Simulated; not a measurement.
Wanted: the native input for a run.

```yaml
Task: relaxation of cell and atoms
Functional: r2SCAN
Dispersion: D4
Potentials_or_basis: built-in PAW
Cutoff: "500 eV (not typed: the program's choice for these potentials)"
k_mesh: 7 × 7 × 4
Occupations: fermi-dirac, width 0.05 eV
Spin: no spin polarisation
```

The system is Cd2SeS.

```
Cd Se S
1.0
     4.29765    0.00000    0.00000
    -2.14883    3.72188    0.00000
     0.00000    0.00000    7.00787
Cd Se S
2 1 1
Direct
  0.33333 0.66667 0.00964
  0.00000 0.00000 0.49023
  0.33333 0.66667 0.62575
  0.00000 0.00000 0.12238
```

The cell comes from a database or a generator and needn't be the stable form of this composition.

The input as run:

input.yaml

```yaml
crystal:
  lattice:
    - [4.2976524075, 0.0, 0.0]
    - [-2.1488262038, 3.7218761616, 0.0]
    - [0.0, 0.0, 7.0078730001]
  atoms:
    - { symbol: Cd, position: [0.3333333333, 0.6666666667, 0.009644] }
    - { symbol: Cd, position: [0.0, 0.0, 0.490227] }
    - { symbol: Se, position: [0.3333333333, 0.6666666667, 0.625746] }
    - { symbol: S, position: [0.0, 0.0, 0.122382] }
hamiltonian:
  xc: r2scan
  pseudopotentials: { kind: paw }
  dispersion: d4
kpoints:
  mp_grid: { grid: [7, 7, 4] }
scf:
  occupations: { method: fermi_dirac, width: 0.05 }
output:
  forces: true
  stress: true
  eigenvalues: true
relax:
  f_tol: 0.01
  max_steps: 40
  cell: { stress_tol: 0.05 }
```

Potentials or basis: built-in PAW.

The run is started by

```sh
$ dft run input.yaml --threads 2 --pin off --max-ram 5632MiB --backend cpu --events-out ev --progress --plain --runs-dir out
```

Results of the run:

| Item | Value |
| --- | --- |
| Relaxed volume | 26.78 Å³/atom |
| Relaxed cell | a = 4.233 Å, b = 4.233 Å, c = 6.904 Å, α = 90.00°, β = 90.00°, γ = 120.00° |
| Space group after relaxing (to 0.05 Å) | P3m1 (No. 156) |
| Energy gained by relaxing | 9.6 meV/atom |
| Ionic steps | 5 |
| Pressure after relaxing | 0.0 GPa |
| Band gap on the k mesh | 1.24 eV, direct |

Caveat: odd divisions of the mesh miss points on the zone boundary, where band edges often lie, so the gap on the mesh can be too wide; the plane-wave basis is chosen anew once the cell has moved, so the energies of steps on either side of that aren't comparable; the PAW data sets come from PBE, with cores solved anew for the run's functional, which leaves a small shift of forces and pressure.

Wall time 17 s on 2 threads of AMD EPYC 9R45 96-Core Processor (Zen 5), with other jobs on the host, peak memory 0.71 GiB.
